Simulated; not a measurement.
# In2Au (Fm-3m): a series of runs, part 2 of 2

The steps go on from the part before.

**3. Relaxation of cell and atoms, BLYP**

File input.yaml:

```yaml
crystal:
  lattice:
    - [0.0, 3.251, 3.251]
    - [3.251, 0.0, 3.251]
    - [3.251, 3.251, 0.0]
  atoms:
    - { symbol: Au, position: [0.0, 0.0, 0.0] }
    - { symbol: In, position: [0.75, 0.75, 0.75] }
    - { symbol: In, position: [0.25, 0.25, 0.25] }
hamiltonian:
  xc: blyp
  pseudopotentials: { kind: paw }
kpoints:
  mp_grid: { grid: [7, 7, 7] }
scf:
  occupations: { method: fermi_dirac, width: 0.05 }
output:
  forces: true
  stress: true
  write_density: true
  write_potential: true
  elf: true
  volumetric_format: npy
relax:
  f_tol: 0.01
  max_steps: 40
  cell: { stress_tol: 0.05 }
```

Potentials or basis: built-in PAW.

Command:

```bash
dft run input.yaml --threads 2 --pin off --max-ram 5632MiB --backend cpu --events-out ev --progress --plain --runs-dir out
```

Output:

```text
Warning: RAYON_NUM_THREADS=2 ignored (pool sized by the plan → 2); use --threads N
Engine: dft, x86_64-unknown-linux-gnu
Pseudopotentials: kind: paw
Pseudopotential: Au, paw, valence charge 19, recommended cutoff 420 eV (normal), Au.paw
Pseudopotential: In, paw, valence charge 13, recommended cutoff 420 eV (normal), In.paw
Functional definition: BLYP
  parameter beta = 0.0042
  parameter a = 0.04918
  parameter b = 0.132
  parameter c = 0.2533
  parameter d = 0.349
  exchange = b88_x(beta = beta)
  correlation = lyp_c(a = a, b = b, c = c, d = d)
Crystal: 3 atoms, lattice volume = 68.720 Å³
Basis set: ecut = 420 eV, 1363 PW (Γ), exchange–correlation on 64×64×64 points (8 copies of the dense FFT grid, shifted against one another)
Bands: 27, of which v1, the nominal top of the filled ones, is band 23 counted from 1 (22 counted from 0)
Symmetry: 48 space group operations
Space group: Fm-3m (ITA 225), of the structure as read, at distance tolerance 4.1e-5 Å
k-points: 20 of 343
Non-local potential: Au, projectors of the file, l = 0: 3, l = 1: 2, l = 2: 2, l = 3: 1
Non-local potential: In, projectors of the file, l = 0: 2, l = 1: 2, l = 2: 2, l = 3: 2
PAW form: soft (Blöchl's): semilocal exchange-correlation on the pseudo side does not see the compensation charge
PAW frozen core: Au, regenerated for the run's functional, and the local potential with it (the file was generated under x = pbe(κ = 0.804, μ = 0.2195149727645171), c = pbe(β = 0.06672455060314922))
PAW frozen core: In, regenerated for the run's functional, and the local potential with it (the file was generated under x = pbe(κ = 0.804, μ = 0.2195149727645171), c = pbe(β = 0.06672455060314922))
PAW one-centre angular grid: Au, 590 points (default); XC on 64 Gauss nodes
PAW one-centre angular grid: In, 590 points (default); XC on 64 Gauss nodes
Initial density: superposition of atomic densities (neutral atoms: chi_scale 0, normalization atom), corrected by the library's trained network
Initial wavefunctions: pseudopotential atomic-orbital guess
Functional: x = b88, c = lyp
[... 62 lines left out ...]
SCF converged after 8 iterations
Free energy (F): -24404.536536 eV
Harris-Foulkes:  -24404.536536 eV  (|F-HF|=7.28e-12)
Internal energy: -24404.528244 eV  (E = F + TS)
E sigma→0 (E₀):  -24404.532390 eV
Entropy (-TS):   -0.008293 eV (-2.764 meV/atom)
Fermi energy:    10.432121 eV
--- Per-component energies (eV) ---
  E_band       = -446.696568
  E_kinetic    = 1087.010131
  E_local      = -5144.952520  (includes V_loc(G=0)·N_el)
  E_nonlocal   = 798.501251
  E_hartree    = 2115.077344
  E_xc         = -651.824606
  E_vxc        = -465.904924  (∫ρ·V_xc dr)
  E_paw        = -18076.420635  (= ΣΔE_a)
  E_vpaw       = -951.506580  (= ΣTr[D̂ρ^β])
  E_aug_tail   = 0.001338  (compensation charges beyond the density's cutoff)
  E_ewald      = -4531.684576
  E_core_change = -0.235971  (= ΣΔE_core)
  E_smearing   = -0.008293  (= −TS)
  E_closure    = 0.000000  (closes the sum)
  Σ components = -24404.536536   (vs F -24404.536536, Δ=0.00e0)
--- Forces (eV/Å), atoms counted from 1 ---
  atom   1  Au    -0.00000000     0.00000000    -0.00000000
  atom   2  In     0.00000000     0.00000000     0.00000000
  atom   3  In    -0.00000000    -0.00000000     0.00000000
  max |Σ_I F_I| component: 6.48e-17 eV/Å
--- Stress (GPa, compression-positive) ---
       -0.001929       0.000000       0.000000
        0.000000      -0.001929      -0.000000
        0.000000      -0.000000      -0.001929
  P = ⅓ Tr σ = -0.0019 GPa (-0.019 kbar)
--- Band table (eV; the first three rows and the last of 20) ---
  k-point 0: bands = ["-95.4013", "-46.7641", "-46.7641", "-46.7641", "-4.2810", "-4.2810", "-4.1883", "-4.1883", "-4.1883", "-4.0331", "-4.0331", "-4.0331", "-3.9223", "-3.9223", "1.7431", "5.6570", "5.6570", "5.6570", "6.2671", "6.2671", "9.4424", "13.0295", "13.0295", "13.0295", "13.4059", "13.8378", "13.8378"]
  k-point 1: bands = ["-95.4013", "-46.7641", "-46.7641", "-46.7641", "-4.2636", "-4.2636", "-4.1857", "-4.1800", "-4.1800", "-4.0400", "-4.0400", "-4.0377", "-3.9409", "-3.9409", "1.9478", "5.4942", "5.7014", "5.7014", "6.2535", "6.2535", "9.2447", "11.3356", "12.4809", "12.4809", "13.3163", "14.1041", "14.1041"]
  k-point 2: bands = ["-95.4013", "-46.7641", "-46.7641", "-46.7641", "-4.2150", "-4.2150", "-4.1722", "-4.1571", "-4.1571", "-4.0599", "-4.0599", "-4.0563", "-3.9920", "-3.9920", "2.5334", "5.1575", "5.7901", "5.7901", "6.2414", "6.2414", "7.9037", "10.8425", "11.8175", "11.8175", "13.1943", "13.8979", "13.8979"]
  k-point 19: bands = ["-95.4013", "-46.7641", "-46.7641", "-46.7641", "-4.1991", "-4.1914", "-4.1791", "-4.1436", "-4.1059", "-4.0987", "-4.0766", "-4.0522", "-4.0266", "-4.0057", "4.5214", "4.6979", "5.8085", "6.0053", "6.0993", "6.3560", "6.7756", "7.1710", "9.1627", "12.3490", "14.0359", "14.8451", "16.5481"]
--- Relaxed structure (4 steps of the walk, 4 accepted, 1 SCFs on fresh bases) ---
  F+E_penalty+E_count = -24404.53653640 eV   max|allowed force component| = 4.318e-17 eV/Å   (the final SCF, on the basis selected at the relaxed cell)
  cell:  # Å, volume = 83.4097 Å³
    - [-1.4781776563154433e-33, 3.4678655538935392, 3.4678655538935392]
    - [3.4678655538935392, -1.1586773707080248e-33, 3.4678655538935392]
    - [3.4678655538935392, 3.4678655538935392, -5.4775249353627595e-34]
  atoms:
    - { symbol: Au, position: [5.224740740822888e-35, -7.281725284453945e-35, -8.18679848365161e-35] }
    - { symbol: In, position: [0.75, 0.75, 0.75] }
    - { symbol: In, position: [0.25, 0.25, 0.25] }
```

rho_z.tsv:

```text
# z_ang	rho[e/angstrom^3]
# format = dft-planar-average/11
# lattice	-0.000000000	3.467865554	3.467865554
# lattice	3.467865554	-0.000000000	3.467865554
# lattice	3.467865554	3.467865554	-0.000000000
# sites	3
# site	79	-0.000000000	-0.000000000	-0.000000000
# site	49	5.201798331	5.201798331	5.201798331
# site	49	1.733932777	1.733932777	1.733932777
0.000000	9.344668e-1
0.136231	9.132880e-1
0.272461	8.576032e-1
0.408692	7.857373e-1
0.544922	7.184455e-1
0.681153	6.719716e-1
[... 28 lines left out ...]
4.631841	8.576032e-1
4.768072	9.132880e-1
```

v_z.tsv:

```text
# z_ang	v_es[eV]	v_tot[eV]
# format = dft-planar-average/11
# xc	blyp
# density_cutoff_ev	1680
# datasets	Au=:simpson_from_first_knot:soft:shift=-97671	In=:simpson_from_first_knot:soft:shift=-282499
# lattice	-0.000000000	3.467865554	3.467865554
# lattice	3.467865554	-0.000000000	3.467865554
# lattice	3.467865554	3.467865554	-0.000000000
# sites	3
# site	79	-0.000000000	-0.000000000	-0.000000000
# site	49	5.201798331	5.201798331	5.201798331
# site	49	1.733932777	1.733932777	1.733932777
0.000000	3.145133e0	-7.808277e0
0.136231	3.047815e0	-7.898053e0
0.272461	2.848647e0	-8.074959e0
0.408692	2.701223e0	-8.187687e0
0.544922	2.721836e0	-8.106696e0
0.681153	2.978184e0	-7.739013e0
[... 28 lines left out ...]
4.631841	2.848647e0	-8.074959e0
4.768072	3.047815e0	-7.898053e0
```

Wall time 6.5 s (2 threads of Intel Xeon Platinum 8259CL at 2.50GHz (Skylake/Cascade Lake), shared host); peak memory 0.45 GiB.

Results:

| Quantity | Value |
| --- | --- |
| Free energy | -24404.5365 eV |
| Relaxed volume | 27.80 Å³/atom |
| Relaxed cell | a = 4.904 Å, b = 4.904 Å, c = 4.904 Å, α = 60.00°, β = 60.00°, γ = 60.00° |
| Space group after relaxing (to 0.05 Å) | Fm-3m (No. 225) |
| Energy gained by relaxing | 151.8 meV/atom |
| Ionic steps | 5 |
| Pressure after relaxing | 0.0 GPa |
| Band gap on the k mesh | none (metal or under the smearing width) |

The path:
```csv
step,energy change (eV),largest force (eV/Å),volume (Å³)
1,0.0000,0.0000,68.72
2,-0.4279,0.0000,79.27
3,-0.4496,0.0000,81.86
4,-0.4525,0.0000,83.41
5,-0.4555,0.0000,83.41
```

Final structure:
```yaml
crystal:
  lattice:
    - [0.00000, 3.46787, 3.46787]
    - [3.46787, 0.00000, 3.46787]
    - [3.46787, 3.46787, 0.00000]
  atoms:
    - { symbol: Au, position: [0.00000, 0.00000, 0.00000] }
    - { symbol: In, position: [0.75000, 0.75000, 0.75000] }
    - { symbol: In, position: [0.25000, 0.25000, 0.25000] }
```

Caveat: the volume moved by over 15 %; the plane-wave basis is chosen anew once the cell has moved, so the energies of steps on either side of that aren't comparable; the volume moved by +21 % from the deposited cell, more than functionals usually miss; the PAW data sets come from PBE, with cores solved anew for the run's functional, which leaves a small shift of forces and pressure.

**4. Single point, PBE**

File input.yaml:

```yaml
crystal:
  lattice:
    - [0.0, 3.251, 3.251]
    - [3.251, 0.0, 3.251]
    - [3.251, 3.251, 0.0]
  atoms:
    - { symbol: Au, position: [0.0, 0.0, 0.0] }
    - { symbol: In, position: [0.75, 0.75, 0.75] }
    - { symbol: In, position: [0.25, 0.25, 0.25] }
hamiltonian:
  xc: pbe
  pseudopotentials: { kind: paw }
kpoints:
  mp_grid: { grid: [7, 7, 7] }
scf:
  occupations: { method: gaussian, width: 0.012 }
output:
  forces: true
  stress: true
  eigenvalues: true
```

Command:

```bash
dft run input.yaml --threads 2 --pin off --max-ram 5632MiB --backend cpu --events-out ev --progress --plain --runs-dir out
```

It took 1.4 s on 2 threads of Intel Xeon Platinum 8259CL at 2.50GHz (Skylake/Cascade Lake), shared host; peak memory 0.41 GiB.

The run converged. Its results:

* Free energy: -24345.6357 eV
* Pressure: 5.6 GPa
* Band gap on the k mesh: none (metal or under the smearing width)

Levels at points of the mesh, in eV from the Fermi level:
```tsv
k point	band 19	band 20	band 21	band 22	band 23	band 24	band 25	band 26
(0.00, 0.00, 0.00)	-4.87	-4.87	0.27	3.04	3.04	3.04	3.69	3.69
```

The run has no spin-orbit coupling, so splittings on Au are missing.

**5. Single point, PBE**

Edit input.yaml of step 4 so:

```diff
@@ -15,3 +15,3 @@
 scf:
-  occupations: { method: gaussian, width: 0.012 }
+  occupations: { method: gaussian, width: 0.013 }
 output:
```

Potentials or basis: built-in PAW.

Command:

```bash
dft run input.yaml --threads 2 --pin off --max-ram 5632MiB --backend cpu --events-out ev --progress --plain --runs-dir out
```

Output:

```text
Warning: RAYON_NUM_THREADS=2 ignored (pool sized by the plan → 2); use --threads N
Engine: dft, x86_64-unknown-linux-gnu
Pseudopotentials: kind: paw
Pseudopotential: Au, paw, valence charge 19, recommended cutoff 420 eV (normal), Au.paw
Pseudopotential: In, paw, valence charge 13, recommended cutoff 420 eV (normal), In.paw
Functional definition: PBE
  parameter kappa = 0.804
  parameter beta = 0.06672455060314922
  exchange = pbe_x(kappa = kappa, mu = beta*pi^2/3)
  correlation = pbe_c(beta = beta)
[... 46 lines left out ...]
--- Forces (eV/Å), atoms counted from 1 ---
  atom   1  Au    -0.00000000     0.00000000     0.00000000
  atom   2  In     0.00000000    -0.00000000     0.00000000
  atom   3  In    -0.00000000    -0.00000000     0.00000000
  max |Σ_I F_I| component: 4.39e-17 eV/Å
--- Stress (GPa, compression-positive) ---
        5.595193       0.000000      -0.000000
       -0.000000       5.595193       0.000000
       -0.000000       0.000000       5.595193
  P = ⅓ Tr σ = 5.5952 GPa (55.952 kbar)
--- Band table (eV; the first three rows and the last of 20) ---
  k-point 0: bands = ["-93.4591", "-44.8797", "-44.8797", "-44.8797", "-1.9482", "-1.9482", "-1.7946", "-1.7946", "-1.7946", "-1.5176", "-1.5176", "-1.5176", "-1.3166", "-1.3166", "2.9721", "7.3298", "7.3298", "7.3298", "8.1885", "8.1885", "13.3255", "16.0966", "16.0966", "16.0966", "16.7499", "16.7499", "16.7499"]
  k-point 1: bands = ["-93.4591", "-44.8798", "-44.8797", "-44.8797", "-1.9179", "-1.9179", "-1.7943", "-1.7803", "-1.7803", "-1.5300", "-1.5300", "-1.5233", "-1.3501", "-1.3501", "3.2166", "7.1714", "7.3954", "7.3954", "8.1639", "8.1639", "12.6733", "14.4603", "15.2933", "15.2933", "16.9042", "17.2389", "17.2389"]
  k-point 2: bands = ["-93.4591", "-44.8799", "-44.8797", "-44.8797", "-1.8331", "-1.8331", "-1.7769", "-1.7402", "-1.7402", "-1.5660", "-1.5660", "-1.5551", "-1.4414", "-1.4414", "3.9139", "6.8493", "7.5254", "7.5254", "8.1383", "8.1383", "10.4224", "14.4319", "14.4319", "14.4622", "16.4821", "16.9816", "16.9816"]
  k-point 19: bands = ["-93.4591", "-44.8799", "-44.8799", "-44.8798", "-1.8016", "-1.7975", "-1.7879", "-1.7175", "-1.6453", "-1.6357", "-1.6026", "-1.5452", "-1.5104", "-1.4691", "6.2888", "6.5628", "7.4750", "7.7589", "7.9840", "8.3017", "8.9438", "9.3575", "11.2658", "15.5341", "17.5086", "18.1043", "19.3740"]
```

Run time: 1.4 s. Hardware: 2 threads of Intel Xeon Platinum 8259CL at 2.50GHz (Skylake/Cascade Lake), shared host; peak memory 0.41 GiB.

Results:

| Property | Result |
| --- | --- |
| Free energy | -24345.6357 eV |
| Pressure | 5.6 GPa |
| Band gap on the k mesh | none (metal or under the smearing width) |

**6. Single point, PBE**

Edit input.yaml of step 5 so:

```diff
@@ -15,3 +15,3 @@
 scf:
-  occupations: { method: gaussian, width: 0.013 }
+  occupations: { method: gaussian, width: 0.014 }
 output:
@@ -20 +20,5 @@
   eigenvalues: true
+  write_density: true
+  write_potential: true
+  elf: true
+  volumetric_format: npy
```

Potentials or basis: built-in PAW.

Command:

```bash
dft run input.yaml --threads 2 --pin off --max-ram 5632MiB --backend cpu --events-out ev --progress --plain --runs-dir out
```

Wall time 1.9 s (2 threads of Intel Xeon Platinum 8259CL at 2.50GHz (Skylake/Cascade Lake), shared host); peak memory 0.41 GiB.

Results (log left out):

```yaml
Free_energy: -24345.6358 eV
Pressure: 5.6 GPa
Band_gap_on_the_k_mesh: none (metal or under the smearing width)
```

Levels at points of the mesh, in eV from the Fermi level:
```tsv
k point	band 19	band 20	band 21	band 22	band 23	band 24	band 25	band 26
(0.00, 0.00, 0.00)	-4.87	-4.87	0.27	3.04	3.04	3.04	3.69	3.69
```

**7. Overview**

```csv
task,level,cell,smearing,gap on the mesh (eV),pressure (GPa),relaxed volume (Å³/atom)
relaxation of cell and atoms,revPBE,relaxed,fermi-dirac 0.05 eV,-,0.0,25.87
relaxation of cell and atoms,BLYP,relaxed,fermi-dirac 0.05 eV,none,0.0,27.80
single point,PBE,as given,gaussian 0.012 eV,none,5.6,-
single point,PBE,as given,gaussian 0.013 eV,none,5.6,-
single point,PBE,as given,gaussian 0.014 eV,none,5.6,-
```

Alike in all rows: potentials or basis built-in PAW; no spin polarisation; k mesh 7 × 7 × 7; cutoff (eV) 420.

Every run on the cell as given and a fine mesh finds a metal.

Caveats: the plane-wave basis is chosen anew once the cell has moved, so the energies of steps on either side of that aren't comparable (some runs); the PAW data sets come from PBE, with cores solved anew for the run's functional, which leaves a small shift of forces and pressure (some runs); the volume moved by +13 % from the deposited cell, more than functionals usually miss (some runs); the volume moved by over 15 % (some runs); the volume moved by +21 % from the deposited cell, more than functionals usually miss (some runs).

Absolute energies hang on the potentials; compare differences alone.
